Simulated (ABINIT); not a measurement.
NbC (Niobocarbide), 2 atoms in the cell. It takes space group Fm-3m (No. 225, cubic). Conventional cell: a = 4.469 Å, b = 4.469 Å, c = 4.469 Å, α = 90.00°, β = 90.00°, γ = 90.00°. Nb (site symmetry m-3m) has 6 C at 2.23 Å as nearest neighbours. C (site symmetry m-3m) has 6 Nb at 2.23 Å as nearest neighbours. 

- Program: ABINIT 10.8.3 (patched build)
- Task: band structure
- Functional: PBE
- Potentials or basis: PseudoDojo NC SR PBE v0.4.1 standard
- Cutoff: 1116 eV
- k mesh: 10 × 10 × 10
- Occupations: fermi-dirac, width 0.05 eV
- Spin: no spin polarisation

Potentials or basis: PseudoDojo NC SR PBE v0.4.1 standard.

The run is started by

```console
$ abinit run.abi > log 2>&1
```

Hardware: 1 thread of Arm Neoverse V2, with other jobs on the host.

Task: Estimate the wall time of this run.

Result: Run time: 66 s on 1 thread of Arm Neoverse V2, on a shared host, peak memory 0.11 GiB. Counts: scf iterations 11, mpi ranks 1, k points 47, bands 13, plane waves 1906.
